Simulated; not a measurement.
A sound run on VRu (Pm-3m), total moment held at 0.1 μB (DFT, LDA, all-electron LAPW, scalar-relativistic):

```yaml
crystal:
  lattice:
    - [2.99, 0.0, 0.0]
    - [0.0, 2.99, 0.0]
    - [0.0, 0.0, 2.99]
  atoms:
    - { symbol: V, position: [0.5, 0.5, 0.5], spin: 0.1 }
    - { symbol: Ru, position: [0.0, 0.0, 0.0] }
magnetization:
  spin_polarized: true
  initial_magnetization: 0.1
  spin_locking: { lock_magnetization: hard }
kpoints:
  mp_grid: { grid: [10, 10, 10] }
scf:
  occupations: { method: fermi_dirac, width: 0.1 }
  lower_state_search: "off"
hamiltonian:
  xc: lda
  pseudopotentials: { kind: all_electron, lapw: { basis_error: 0.0005 } }
output:
  forces: true
  stress: true
  eigenvalues: false
```

It converged in 11 iterations. Site moments (μB): V1 0.09, Ru2 0.01. Cell moment 0.10 μB. Pressure -10.79 GPa.

A copy of this input with one fault was run (output keys and an iteration cap apart), and the program printed:

```
Error: invalid value for `kpoints.mp_grid.grid`: each dimension must be in 1..=255
```

**Question.** What kind of fault is it?

**Answer.** It is a mesh with a zero or a mesh and a spacing:
```diff
-  mp_grid: { grid: [10, 10, 10] }
+  mp_grid: { grid: [0, 10, 10] }
+  max_iter: 75
```
